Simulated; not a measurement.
**CaH₈Cl₂O₄ — ⁴³Ca NMR of the central transition**

Cell: a Materials Project structure (computed, not necessarily an observed phase).

Space group P-1 (No. 2); a = 6.4271, b = 6.5156, c = 8.5920 Å, α = 92.39°, β = 97.86°, γ = 110.41°.

| site | Wyckoff | site symmetry | x | y | z |
| --- | --- | --- | --- | --- | --- |
| Ca | 2i | 1 | 0.9884 | 0.1230 | 0.2560 |
| H3 | 2i | 1 | 0.8114 | 0.6739 | 0.0770 |
| H5 | 2i | 1 | 0.6516 | 0.7934 | 0.0100 |
| H7 | 2i | 1 | 0.4415 | 0.0778 | 0.3229 |
| H9 | 2i | 1 | 0.2982 | 0.8995 | 0.1807 |
| H11 | 2i | 1 | 0.4068 | 0.5462 | 0.3412 |
| H13 | 2i | 1 | 0.2980 | 0.5375 | 0.1651 |
| H15 | 2i | 1 | 0.7570 | 0.4019 | 0.4040 |
| H17 | 2i | 1 | 0.7686 | 0.2230 | 0.5215 |
| Cl19 | 2i | 1 | 0.7042 | 0.2906 | 0.0453 |
| Cl21 | 2i | 1 | 0.7713 | 0.7424 | 0.4209 |
| O23 | 2i | 1 | 0.8131 | 0.8183 | 0.0458 |
| O25 | 2i | 1 | 0.2867 | 0.9772 | 0.2784 |
| O27 | 2i | 1 | 0.2695 | 0.4706 | 0.2651 |
| O29 | 2i | 1 | 0.7395 | 0.2447 | 0.4089 |

One atom of each set is listed.

Computed with an electronic-structure code: DFT, r2SCAN, plane waves and PAW, scalar-relativistic, 500 eV cutoff, Γ-centred 4×4×3 k-points, Fermi–Dirac smearing 0.02 eV.

⁴³Ca has I = 7/2 and Q = -40.80 mb (Pyykkö 2018); at 9.4 T its Larmor frequency is ν₀ = 27.0 MHz. Only the quadrupole interaction is simulated: positions count from each site's isotropic chemical shift, and J coupling is left out, as are shift anisotropy and dipolar coupling, which fast spinning averages.

Question: What does the ⁴³Ca spectrum (fast magic-angle spinning) show for each site?

Answer: 

| site | first shell | C_Q (MHz) | η | P_Q (MHz) | δ_QIS (ppm) | breadth (kHz) |
| --- | --- | --- | --- | --- | --- | --- |
| Ca | 4 O at 2.34–2.51 Å, 3 Cl at 2.91–2.92 Å | -2.21 | 0.45 | 2.29 | -18.3 | 1.15 |

δ_QIS = −(ν_Q²/30ν₀²)[I(I+1) − 3/4](1 + η²/3) × 10⁶ ppm with ν_Q = 3|C_Q|/[2I(2I−1)]; it falls as 1/B₀² in ppm, and the breadth as 1/B₀ in kHz.

The largest force is 0.7 eV/Å, so the atoms aren't at the calculated equilibrium and relaxing them would move these values.

Timing: the run behind this (30 atoms in its input) took 73 s on one thread of Intel Xeon Platinum 8559C (Emerald Rapids). Command: `dft run input.yaml --threads 1 --pin off --max-ram 2560MiB --backend cpu --events-out ev --progress --plain --runs-dir out`. The host was shared with other jobs. The program was a development build.
